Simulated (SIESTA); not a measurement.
AgI (Iodargyrite) under changes of volume

One of the cells (34.988 Å³/atom); the others are scaled copies at fixed shape and fractional positions:

```
I Ag
1.0
     4.62040    0.00000    0.00000
    -2.31020    4.00138    0.00000
     0.00000    0.00000    7.56980
I Ag
2 2
Direct
  0.33333 0.66667 0.50000
  0.66667 0.33333 0.00000
  0.33333 0.66667 0.13000
  0.66667 0.33333 0.63000
```

```yaml
Program: SIESTA 5.4.2
Functional: PBE
Potentials_or_basis: PseudoDojo 0.4 standard (PBE files)
Basis: DZP (energy shift 0.002 Ry)
Grid_cutoff: 800 Ry
Energy_shift: 0.002 Ry
k_mesh: 7 × 7 × 4
Occupations: fermi-dirac, width 0.05 eV
Spin: no spin polarisation
```

```csv
volume (Å³/atom),energy over the lowest point (meV/atom),pressure (GPa),gap on the mesh (eV),largest force (eV/Å)
32.243,?,?,?,?
32.929,51.61,4.5,1.83,0.124
33.616,34.60,3.5,1.81,0.117
34.988,11.34,2.0,1.79,0.099
35.674,4.36,1.3,1.78,0.095
36.360,0.00,0.7,1.76,0.086
```

Q: What does the run at 32.243 Å³/atom give?

A: Energy over the lowest point 72.85 meV/atom; pressure 5.5 GPa; gap on the mesh 1.85 eV; largest force 0.129 eV/Å.

Worked out: A Birch-Murnaghan fit of order 3 (a polynomial in V^(-2/3)) to the other rows has its minimum at 37.33 Å³/atom, just outside them, with B0 = V·E''(V) = 26 GPa and B' = 5.0 at fixed shape and positions, which overstates the stiffness. It gives 72.76 meV/atom at 32.243 Å³/atom, against the run's 72.85, and -dE/dV = 5.5 GPa, against 5.5. A straight line through the other rows of the gap, of slope -0.65 eV per unit of ln V (its deformation potential), extrapolates to 1.84 eV, against the run's 1.85.

Energies are extrapolated to zero smearing.

Caveats: semicore shells carry a single zeta, which can move pressures by several GPa and volumes by a few percent; spin-orbit coupling is left out, which moves the levels of the heavy elements; an odd mesh through Γ misses points on the zone boundary, where band edges often lie; the basis of atomic orbitals isn't converged, which shifts pressures, moduli and gaps.

Cost: 6 timed runs behind this (PBE single point; inputs of 4 atoms) took 51 to 56 s of wall time each (median 54 s), on one thread of Arm Neoverse V1. Launch command of the longest: `siesta AgI.fdf > AgI.out 2>&1`. The hosts were shared with other jobs.
